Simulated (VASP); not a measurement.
A run of VASP 6.6.1 is set up as follows.

INCAR

```
ALGO     = Normal         # electronic algorithm
EDIFF    = 1E-6           # SCF threshold, eV
ENCUT    = 450            # plane-wave cutoff, eV
GGA      = PE             # functional
ISIF     = 2              # what is computed and relaxed
ISMEAR   = 0              # smearing method
LASPH    = True           # aspherical terms in the spheres
LCHARG   = True           # write CHGCAR
LELF     = True           # ELF
LREAL    = False          # projectors in reciprocal space
LVHAR    = True         
LWAVE    = False          # write WAVECAR
NELM     = 80             # most SCF steps
PREC     = Accurate       # precision mode
SIGMA    = 0.02           # smearing width, eV
```

KPOINTS

```
k-points
0
Gamma
  5 5 5
```

POSCAR

```
HfB
1.0
    0.0000000000      2.3100000000      2.3100000000
    2.3100000000      0.0000000000      2.3100000000
    2.3100000000      2.3100000000      0.0000000000
Hf B
1 1
Direct
    0.5000000000      0.5000000000      0.5000000000
    0.0000000000      0.0000000000      0.0000000000
```

Potentials or basis: VASP PAW PBE potentials, release 64 (Hf_sv_GW, B_GW).

Command:

```sh
$ cat potpaw_PBE.64/Hf_sv_GW/POTCAR potpaw_PBE.64/B_GW/POTCAR > POTCAR
$ mpirun -np 1 vasp_std > vasp.out
```

(1) Predict the pressure.

(2) Predict the band gap on the k mesh.

Answers

(1) 31.2 GPa.

(2) none (metal or under the smearing width).

Caveat: the k mesh is coarse (spacing up to 0.47 Å⁻¹), so the values aren't converged; the pressure on the cell as given is tens of GPa.

The PBE single point behind this (2 atoms in its input) took 3.5 s on one MPI rank of AMD EPYC 9R45 (Zen 5). The host was shared with other jobs.
